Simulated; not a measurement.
# CsCl: under pressure, part 2 of 2

Aim: for CsCl, follow cell and modes under pressure.

DFT PBE, scalar-relativistic, plane waves, PAW. The steps go on from the part before.

### Step 5. Phonons at Γ at 1 GPa

File input.yaml:

```yaml
crystal:
  lattice:
    - [4.1235201641, 0.0, 0.0]
    - [0.0, 4.1235201641, 0.0]
    - [0.0, 0.0, 4.1235201641]
  atoms:
    - { symbol: Cs, position: [0.0, 0.0, 0.0] }
    - { symbol: Cl, position: [0.5, 0.5, 0.5] }
basis:
  ecutwfc: 420
kpoints:
  mp_grid: { grid: [6, 6, 6] }
hamiltonian:
  xc: pbe
scf:
  occupations: { method: fixed }
output:
  eigenvalues: true
phonons:
  method: dfpt
  dielectric: true
  rigid_motions: translations
  eigenvectors: true
```

Launch:

```
dft run input.yaml --threads 1 --pin off --max-ram 1228MiB --backend cpu --events-out ev --progress --plain --runs-dir out
```

Output:

```text
Warning: RAYON_NUM_THREADS=1 ignored (pool sized by the plan → 1); use --threads N
Engine: dft, x86_64-unknown-linux-gnu
Pseudopotentials: kind: paw
Pseudopotential: Cs, paw, valence charge 9, recommended cutoff 420 eV (normal), Cs.paw
Pseudopotential: Cl, paw, valence charge 7, recommended cutoff 420 eV (normal), Cl.paw
Functional definition: PBE
  parameter kappa = 0.804
  parameter beta = 0.06672455060314922
  exchange = pbe_x(kappa = kappa, mu = beta*pi^2/3)
  correlation = pbe_c(beta = beta)
Crystal: 2 atoms, lattice volume = 70.114 Å³
Basis set: ecut = 420 eV, 1357 PW (Γ), exchange–correlation on 60×60×60 points (8 copies of the dense FFT grid, shifted against one another)
Bands: 12, of which v1, the nominal top of the filled ones, is band 8 counted from 1 (7 counted from 0)
Symmetry: 48 space group operations
k-points: 40 of 216 (irreducible under 8 space group operations, time reversal used)
Non-local potential: Cs, projectors of the file, l = 0: 3, l = 1: 2, l = 2: 2, l = 3: 2
Non-local potential: Cl, projectors of the file, l = 0: 2, l = 1: 2, l = 2: 2
PAW form: soft (Blöchl's): semilocal exchange-correlation on the pseudo side does not see the compensation charge
PAW one-centre angular grid: Cs, 194 points (default); XC on 64 Gauss nodes
PAW one-centre angular grid: Cl, 110 points (default); XC on 64 Gauss nodes
Initial density: superposition of atomic densities (neutral atoms: chi_scale 0, normalization atom), corrected by the library's trained network
Initial wavefunctions: pseudopotential atomic-orbital guess
Functional: x = pbe(κ = 0.804, μ = 0.2195149727645171), c = pbe(β = 0.06672455060314922)
SCF iter   1: F=—  HF=-6754.121030 eV  |F-HF|=—  |Δ(HF+E_count)|=         —  Δρ=2.66e-4  dr2=5.39e-5  ethr=1.77e-3  ⟨swp⟩=5.9  Hψ=2694  notcnv=0  defer=65
preconditioner: auto → none  [insulator: Δε(μ)=5.275 eV  Ē_g=12.148 eV  n_scr=6 (ndim 8)  ℏωp=16.6 eV  f_vac=0.000  ε∞_Penn≈2.9]
SCF iter   2: F=—  HF=-6754.121393 eV  |F-HF|=—  |Δ(HF+E_count)|=   3.62e-4  Δρ=1.64e-4  dr2=2.23e-5  ethr=3.37e-7  ⟨swp⟩=3.1  Hψ=1403  notcnv=0  defer=76
SCF iter   3: F=—  HF=-6754.121470 eV  |F-HF|=—  |Δ(HF+E_count)|=   7.79e-5  Δρ=1.59e-4  dr2=2.98e-5  ethr=1.40e-7  ⟨swp⟩=2.0  Hψ=871  notcnv=0  defer=75
SCF iter   4: F=—  HF=-6754.121460 eV  |F-HF|=—  |Δ(HF+E_count)|=   1.08e-5  Δρ=3.63e-5  dr2=1.04e-6  ethr=1.40e-7  ⟨swp⟩=2.0  Hψ=649  notcnv=0  defer=33
SCF iter   5: F=—  HF=-6754.121460 eV  |F-HF|=—  |Δ(HF+E_count)|=   5.96e-7  Δρ=1.17e-5  dr2=1.86e-7  ethr=6.48e-9  ⟨swp⟩=2.0  Hψ=760  notcnv=0  defer=1
SCF iter   6: F=—  HF=-6754.121460 eV  |F-HF|=—  |Δ(HF+E_count)|=  1.89e-10  Δρ=3.45e-6  dr2=1.68e-8  ethr=1.16e-9  ⟨swp⟩=2.0  Hψ=612  notcnv=0  defer=1
SCF iter   7: F=—  HF=-6754.121460 eV  |F-HF|=—  |Δ(HF+E_count)|=   1.47e-9  Δρ=7.79e-7  dr2=8.45e-10  ethr=1.05e-10  ⟨swp⟩=2.0  Hψ=696  notcnv=0  defer=1
SCF iter   8: F=-6754.121460 eV  HF=-6754.121460 eV  |F-HF|=3.91e-11  |Δ(HF+E_count)|=  1.62e-10  Δρ=1.93e-7  dr2=4.89e-11  ethr=1.00e-12  ⟨swp⟩=7.2  Hψ=3476  notcnv=0
SCF 1 converged in 8 iterations: F = -6754.121460 eV  dr2 = 4.89e-11
DFPT response loops at Γ: preconditioner auto → none (the input reference at scf.mixing.eps_inf says where Resta's filter doesn't serve); β = 0.50; Broyden in place of MSR1
── the response to a field inside a basis, on 6×6×6 k-points: an SCF that follows is theirs, and a resumed run solves both again ──
Bands: 9, of which v1, the nominal top of the filled ones, is band 8 counted from 1 (7 counted from 0)
k-points: 10 of 216
Initial density: handed on by an earlier stage of this run
Initial wavefunctions: pseudopotential atomic-orbital guess (no wavefunctions were taken with the density)
Eigensolver: Dense (10 Hₖ)
SCF iter   1: F=—  HF=-6754.120197 eV  |F-HF|=—  |Δ(HF+E_count)|=         —  Δρ=5.87e-5  dr2=3.38e-7  ethr=1.00e-1
preconditioner: auto → none  [insulator: Δε(μ)=5.773 eV  Ē_g=11.212 eV  n_scr=6 (ndim 8)  ℏωp=16.6 eV  f_vac=0.000  ε∞_Penn≈3.2]
SCF iter   2: F=-6754.120199 eV  HF=-6754.120199 eV  |F-HF|=5.03e-7  |Δ(HF+E_count)|=   1.45e-6  Δρ=2.96e-5  dr2=8.70e-8  ethr=2.11e-9
SCF 1 converged in 2 iterations: F = -6754.120199 eV  dr2 = 8.70e-8
DFPT response loops at Γ: mixed as the last ones told, above
SCF converged after 8 iterations
Free energy (F): -6754.121460 eV
Harris-Foulkes:  -6754.121460 eV  (|F-HF|=3.91e-11)
Internal energy: -6754.121460 eV  (E = F + TS)
E sigma→0 (E₀):  -6754.121460 eV
Fermi energy:    3.010117 eV
--- Per-component energies (eV) ---
  E_band       = -54.124884
  E_kinetic    = 304.693070
  E_local      = -426.740685  (includes V_loc(G=0)·N_el)
  E_nonlocal   = 58.561917
  E_hartree    = 138.565090
  E_xc         = -282.736490
  E_vxc        = -250.172295  (∫ρ·V_xc dr)
  E_paw        = -5726.014127  (= ΣΔE_a)
  E_vpaw       = -17.597274  (= ΣTr[D̂ρ^β])
  E_aug_tail   = 0.000089  (compensation charges beyond the density's cutoff)
  E_ewald      = -820.450325
  E_smearing   = -0.000000  (= −TS)
  E_closure    = 0.000000  (closes the sum)
  Σ components = -6754.121460   (vs F -6754.121460, Δ=0.00e0)
--- Band table (eV; the first three rows and the last of 40) ---
  k-point 0: bands = ["-16.3498", "-9.1653", "-2.8415", "-2.8415", "-2.8415", "3.0101", "3.0101", "3.0101", "8.2806", "8.4139", "8.4139", "13.0379"]
  k-point 1: bands = ["-16.3296", "-9.1752", "-2.9888", "-2.8070", "-2.8070", "2.6652", "2.9544", "2.9544", "8.5958", "8.8763", "9.0850", "12.8049"]
  k-point 2: bands = ["-16.2885", "-9.1979", "-3.2522", "-2.7359", "-2.7359", "2.0954", "2.8383", "2.8383", "9.0738", "9.9952", "10.7803", "12.5624"]
  k-point 39: bands = ["-16.1321", "-8.9996", "-3.3731", "-3.3731", "-3.3731", "1.9217", "1.9217", "1.9217", "11.5141", "11.5141", "11.5141", "13.4562"]
--- Phonons (Γ-DFPT): 2 representative perturbations + reference, on 40 of 216 k-points (Σ response iterations 6) ---
  k mesh reduced under 8 symmetry operations, with k and −k counted as one. Each operation leaves every solved perturbation unchanged. A smaller set is not considered because the run solves the response to a homogeneous field
  ASR residual: 3.505e-4 → 0.000e0 eV/Å²; symmetrization residual: 8.580e-6 eV/Å²
  ASR residual per site (eV/Å²): 3.50e-4 3.00e-4
  Γ frequencies (cm⁻¹): 0.00 0.00 0.00 90.51 90.51 90.51
  ε∞ (high-frequency dielectric tensor):
        2.845049    -0.000000     0.000000
       -0.000000     2.845049     0.000000
        0.000000     0.000000     2.845049
  ε⁰ (static dielectric tensor: ions relaxed, cell fixed):
        8.279691    -0.000000     0.000000
       -0.000000     8.279691    -0.000000
        0.000000    -0.000000     8.279691
  ε⁰ − ε∞ (ionic part):
        5.434642    -0.000000     0.000000
       -0.000000     5.434642    -0.000000
        0.000000    -0.000000     5.434642
  softest optical mode at Γ: 90.51 cm⁻¹; the repairs (sum rule, projections) moved no ω² at Γ by more than (1.64 cm⁻¹)²
  Born effective charges Z* (e; rows j = field, columns β = displacement):
    site 0:
         1.33242   -0.00000    0.00000
        -0.00000    1.33242    0.00000
         0.00000    0.00000    1.33242
    site 1:
        -1.33242    0.00000    0.00000
         0.00000   -1.33242    0.00000
         0.00000   -0.00000   -1.33242
  Z* charge neutrality: 5.104e-4 e pre-enforcement
  solved inside a basis spanned on kpoints, on 6×6×6 k-points, its susceptibility summed on 10×10×10: ε∞ is read to err by 5.8e-3, Z* by 9.7e-3 e (field_mesh: kpoints solves on kpoints); Z* is corrected for what the basis lacks
  optical modes at Γ without the LO–TO term, one row a degenerate level:
      ω (cm⁻¹)  modes    IR ((D/Å)²/amu)
         90.51      3             4.3907
  optical modes at Γ + LO–TO along q̂ = [1.0000, 0.0000, 0.0000]:
      ω (cm⁻¹)  modes    IR ((D/Å)²/amu)
         90.51      2             2.9271
        154.41      1             1.4636
  optical modes at Γ + LO–TO along q̂ = [0.0000, 1.0000, 0.0000]:
      ω (cm⁻¹)  modes    IR ((D/Å)²/amu)
         90.51      2             2.9271
        154.41      1             1.4636
  optical modes at Γ + LO–TO along q̂ = [0.0000, 0.0000, 1.0000]:
      ω (cm⁻¹)  modes    IR ((D/Å)²/amu)
         90.51      2             2.9271
        154.41      1             1.4636
```

It took 26 s on 1 thread of an x86-64 CPU, shared host; peak memory 0.61 GiB.

Optical levels at the zone centre, without the three acoustic modes and without the macroscopic field of LO modes (i: imaginary):

```csv
cm⁻¹,modes,IR intensity ((D/Å)²/amu)
91,3,4.39
```

Diagonal Born charges in e, distinct sites:

| atom | Z*xx | Z*yy | Z*zz | mean |
| --- | --- | --- | --- | --- |
| Cs1 | 1.33 | 1.33 | 1.33 | 1.33 |
| Cl2 | -1.33 | -1.33 | -1.33 | -1.33 |

Each polar mode adds Δε = (4.92064×10⁷/V)·S/ν² along x (S its oscillator strength in e²/amu, ν in cm⁻¹, V = 70.11 Å³):

```csv
ν (cm⁻¹),S_xx,Δε
90.5,0.0634,5.43
```

The sum is 5.43; with ε∞,xx = 2.85 that makes 8.28, and the run's static tensor has 8.28.

For a wave vector along x the longitudinal modes lie at 154 cm⁻¹. The Lyddane–Sachs–Teller product Π(ν_LO/ν_TO)² = 2.91 matches ε0/ε∞ = 2.91.

### Step 6. Pressure by pressure

– marks what wasn't computed in this session; modes, where two pressures or more have them, stand by rank, without the LO field. With fixed occupations a gap that closes under pressure can go unseen.

|  | 0 GPa | 1 GPa |
| --- | --- | --- |
| volume (Å³/atom) | 37.19 | 35.06 |
| gap on the mesh (eV) | 5.01 | 5.27 |
| ε∞, mean | – | 2.85 |
| ε0, mean | – | 8.3 |

### Step 7. What came out

The summary covers parts 1 to 2.

| quantity | value |
| --- | --- |
| optical modes at Γ (without the LO field) at 1 GPa | 91 cm⁻¹ |
| ε∞, principal values at 1 GPa | 2.85 |
| volume at 1 GPa | 0.943 of that at rest |
| step 3, run with hubbard.sites [{species: Cs, l: f, u_eff: 30.0}] (against step 2) | refused |

At 1 GPa the volume is 5.7 % smaller. The gap on the mesh goes from 5.01 to 5.27 eV.

The gaps are Kohn-Sham values of a semilocal functional, not quasiparticle or optical gaps. Such gaps usually fall short of the measured ones.
